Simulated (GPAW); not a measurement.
# BeSe in GPAW: the effect of functional

BeSe:

```xyz
2
Lattice="0.0000 2.5350 2.5350 2.5350 0.0000 2.5350 2.5350 2.5350 0.0000" Properties=species:S:1:pos:R:3 pbc="T T T"
Se    3.8025    3.8025    3.8025
Be    0.0000    0.0000    0.0000
```

Alike in all runs:

| Item | Value |
| --- | --- |
| Program | GPAW 26.7.0 |
| Task | dielectric tensor |
| Cutoff | 650 eV |
| Basis | pw |
| k mesh | 7 × 7 × 7 |
| Occupations | fermi-dirac, width 0.001 eV |
| Spin | no spin polarisation |

**Question.** One run gave: gap on the mesh 2.59 eV; dielectric constant 5.66 mean. Which functional did it use?
A. LDA
B. PBEsol
C. AM05

**Answer.** C.

```tsv
functional	potentials or basis	gap on the mesh (eV)	dielectric constant (mean)
LDA	the program's PAW data sets (release 1.2.1) made for this functional	2.52	5.69
AM05	PAW data sets generated in the run's folder for this functional	2.59	5.66
PBEsol	PAW data sets generated in the run's folder for this functional	2.53	5.73
```

Caveats: the long-wavelength limit can be off by a per cent or two; an odd mesh through Γ misses points on the zone boundary, where band edges often lie.

Runs at the PBE level aren't shown here.

Cost: 3 timed runs behind this (inputs of 2 atoms) took 97 s to 1.7 min of wall time each, on one thread of AMD EPYC 9B45 (Zen 5). The hosts were shared with other jobs.
